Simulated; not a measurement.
## Calculated gradients around a point defect for BeF2 with Te replacing F

Defect: Te replacing F, cell charge -1, 36 atoms; a supercell of BeF2 (space group I-43m) built from an entry of the Crystallography Open Database (COD), with the ions relaxed around the defect (PBE).

```cif
data_Be12TeF23
_symmetry_space_group_name_H-M 'Cm'
_symmetry_Int_Tables_number 8
_cell_length_a 12.0629
_cell_length_b 12.0629
_cell_length_c 8.5297
_cell_angle_alpha 90.000
_cell_angle_beta 90.000
_cell_angle_gamma 90.000
loop_
_atom_site_label
_atom_site_type_symbol
_atom_site_symmetry_multiplicity
_atom_site_Wyckoff_symbol
_atom_site_fract_x
_atom_site_fract_y
_atom_site_fract_z
Be1 Be 4 b 0.3701 0.1286 0.9707
Be2 Be 4 b 0.3895 0.6251 0.4763
Be3 Be 4 b 0.1210 0.1530 0.5299
Be4 Be 4 b 0.6198 0.1233 0.0199
Be9 Be 4 b 0.2459 0.7671 0.2527
Be10 Be 4 b 0.2544 0.2923 0.7451
Te Te 2 a 0.1202 0.0000 0.7029
F14 F 2 a 0.6237 0.0000 0.0805
F15 F 4 b 0.5017 0.3128 0.4649
F16 F 4 b 0.4989 0.8478 0.9688
F17 F 2 a 0.3545 0.0000 0.9579
F18 F 2 a 0.8948 0.0000 0.4307
F21 F 4 b 0.3222 0.8308 0.1326
F22 F 4 b 0.3382 0.3607 0.6442
F23 F 4 b 0.3179 0.8038 0.8326
F24 F 4 b 0.8132 0.8213 0.3453
F25 F 4 b 0.1938 0.1509 0.3713
F26 F 4 b 0.7005 0.1332 0.8771
F27 F 4 b 0.6545 0.2036 0.1546
F28 F 4 b 0.6619 0.7583 0.6280
```

One atom of each set is listed; the run and its k-mesh use a cell of 36 atoms with edges of 8.53, 8.53, 8.53 Å.

The numbers come from a DFT calculation (PBE, plane waves and PAW, scalar-relativistic, 420 eV cutoff, Γ-centred 2×2×2 k-points, Fermi–Dirac smearing 0.01 eV, cell charge -1).

C_Q = eQV_zz/h, which is 24.18 MHz for Q = 1 b and V_zz = 10²¹ V/m²; η = (V_xx − V_yy)/V_zz.

Moments used: Q(9Be) = 52.88 mb. A dash for C_Q marks nuclei without such a moment.

The last gradient column comes from a run on the pure host: its own cell of 18 atoms at the same lattice, PBE, 4×4×4 k-points, ions relaxed with PBE. Small differences can come from the two k-meshes.

Question: What gradients do the nuclei at and around the defect feel?

Answer: The run is not spin-polarised.

```
site  atoms alike  distance (Å)  V_zz (10²¹ V/m²)     η  C_Q (MHz)  V_zz (η) in the pure host
  Te            1          0.00             -22.2  0.33          –             F 11.08 (0.13)
 Be3            2          2.36             -0.38  0.29     -0.485              -0.048 (0.00)
 F28            2          3.22             10.14  0.32          –               11.08 (0.13)
 F15            2          3.36              9.01  0.41          –               11.08 (0.13)
 F25            2          3.48             10.63  0.20          –               11.08 (0.13)
 F23            2          3.54             12.32  0.08          –               11.08 (0.13)
 F17            1          3.57             12.56  0.03          –               11.08 (0.13)
 F18            1          3.58             11.27  0.16          –               11.08 (0.13)
 Be2            2          3.71             -0.14  0.87     -0.173              -0.048 (0.00)
 F22            2          3.83             11.10  0.16          –               11.08 (0.13)
Be10            2          3.90              0.16  0.60      0.206              -0.048 (0.00)
 Be1            2          4.09            -0.094  0.42     -0.120              -0.048 (0.00)
 Be4            2          5.29             0.048  0.95      0.061              -0.048 (0.00)
 F14            1          6.80             10.54  0.21          –               11.08 (0.13)
```

The nearest sites are listed, then the nearest (where missing) and the farthest of each element: 14 of 20 sites, with |V_zz| up to 11.79 on the others.

Against the pure host, among the host's own atoms, the gradient tensor moves most on F15 at 3.36 Å, by 4.59 along its most changed direction (V_zz from 11.08 to 9.01); on F14, the farthest listed (6.80 Å), it moves by 1.26.

The impurity has 2 Be at 2.36 Å, angle 103°. It stands 1.5 Å off the host's site.

The defect repeats with the cell of 36 atoms, so it feels its images. F14 lies about as near to a second image as to the first, so V_zz and η there (zeros too) aren't those beside a lone defect. The relaxation keeps the site symmetry m of the start, so the impurity can move only within its mirror plane; a start off the site could end lower. A uniform background compensates the cell's charge. Without spin–orbit coupling the gradients at and beside Te can be off by some per cent, at some sites by more. Where η is near 1 the sign of V_zz means little.

The relaxation (16 steps) took 7.8 min of wall time (7.8 min of CPU time) and 1.1 GiB at its peak, on 1 thread of Arm Neoverse V2 (aarch64; 8 cores open to the job, memory cap 3.0 GiB, no GPU), a shared host with a load of 0.4 a core.
